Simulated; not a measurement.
Wanted: the native input for a run.

```yaml
Task: phonons
Functional: PBEsol
Potentials_or_basis: built-in PAW
Cutoff: "420 eV (not typed: the program's choice for these potentials)"
k_mesh: 8 × 8 × 6
Occupations: fermi-dirac, width 0.05 eV
Spin: collinear spin, ferromagnetic start
Starting_moments: "[1.0, 0.0, 0.0] μB"
```

Crystal: YbSi2.

```
Yb Si
1.0
     3.77100    0.00000    0.00000
    -1.88550    3.26578    0.00000
     0.00000    0.00000    4.09800
Yb Si
1 2
Cartesian
  0.0000 0.0000 0.0000
  1.8855 1.0886 2.0490
  0.0000 2.1772 2.0490
```

These files were run (other wordings do the same):

input.yaml

```yaml
crystal:
  lattice:
    - [3.771, 0.0, 0.0]
    - [-1.8855, 3.2657817977, 0.0]
    - [0.0, 0.0, 4.098]
  atoms:
    - { symbol: Yb, position: [0.0, 0.0, 0.0], spin: 1.0 }
    - { symbol: Si, position: [0.6666666667, 0.3333333333, 0.5] }
    - { symbol: Si, position: [0.3333333333, 0.6666666667, 0.5] }
hamiltonian:
  xc: pbesol
  pseudopotentials: { kind: paw }
magnetization:
  spin_polarized: true
kpoints:
  mp_grid: { grid: [8, 8, 6] }
scf:
  occupations: { method: fermi_dirac, width: 0.05 }
phonons:
  method: dfpt
```

Potentials or basis: built-in PAW.

The run is started by

```console
$ dft run input.yaml --threads 2 --pin off --max-ram 5632MiB --backend cpu --events-out ev --progress --plain --runs-dir out
```

It gave:

```
Band gap on the k mesh        : none (metal or under the smearing width)
Net moment                    : 0.00 μB per cell
Absolute moment               : 0.00 μB per cell
Highest phonon frequency at Γ : 610 cm⁻¹
Most unstable mode            : 162i cm⁻¹
```

Caveat: some modes are imaginary; spin-orbit coupling is left out, which moves the levels of the heavy elements; without U or exact exchange the f levels are misplaced, which can close gaps and shift moments and volumes.

Run time: 2 min on 2 threads of Intel(R) Xeon(R) Processor @ 2.50GHz (Skylake/Cascade Lake) (shared host), peak memory 0.82 GiB.
